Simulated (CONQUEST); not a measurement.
**TiSe2 under changes of volume**

One of the cells (21.671 Å³/atom); the others are scaled copies at fixed shape and fractional positions:

```xyz
6
Lattice="3.5360 0.0000 0.0000 0.0000 6.0040 0.0000 0.0000 0.0000 6.1245" Properties=species:S:1:pos:R:3 pbc="T T T"
Se    0.0000    4.4718    2.0415
Se    1.7680    4.4718    5.1038
Se    0.0000    1.5322    4.0830
Se    1.7680    1.5322    1.0208
Ti    0.0000    0.0000    0.0000
Ti    1.7680    0.0000    3.0623
```

```yaml
Program: CONQUEST 1.3
Functional: LDA
Potentials_or_basis: PseudoDojo NC LDA, DZP, grid of 40 × 64 × 64 points
k_mesh: 8 × 5 × 5
Occupations: fermi-dirac, width 0.05 eV
Spin: no spin polarisation
```

| volume (Å³/atom) | energy over the lowest point (meV/atom) | pressure (GPa) | largest force (eV/Å) |
| --- | --- | --- | --- |
| 20.371 | 3.00 | 2.3 | 0.596 |
| 20.804 | 0.00 | 0.1 | 0.356 |
| 21.237 | 2.41 | -1.8 | 0.142 |
| 21.671 | 9.74 | -3.5 | 0.065 |
| 22.104 | 21.60 | -5.2 | 0.259 |
| 22.538 | 37.38 | -6.4 | 0.432 |
| 22.971 | ? | ? | ? |

What does the run at 22.971 Å³/atom give?

Energy over the lowest point 56.55 meV/atom; pressure -7.7 GPa; largest force 0.601 eV/Å.

Worked out: A Birch-Murnaghan fit of order 3 (a polynomial in V^(-2/3)) to the other rows has its minimum at 20.82 Å³/atom with B0 = V·E''(V) = 96 GPa and B' = 4.0 at fixed shape and positions, which overstates the stiffness. It gives 56.80 meV/atom at 22.971 Å³/atom, against the run's 56.55, and -dE/dV = -7.8 GPa, against -7.7.

Energies are extrapolated to zero smearing.

Caveats: the basis of atomic orbitals isn't converged, which shifts pressures, moduli and gaps.

Timing: 7 timed runs behind this (LDA equation of state) took 1.7 to 1.8 min of wall time each (median 1.8 min), on one thread of Intel Xeon 6975P-C (Granite Rapids). Launch command: `OMP_NUM_THREADS=1 Conquest`. The hosts were shared with other jobs, which can slow a run.
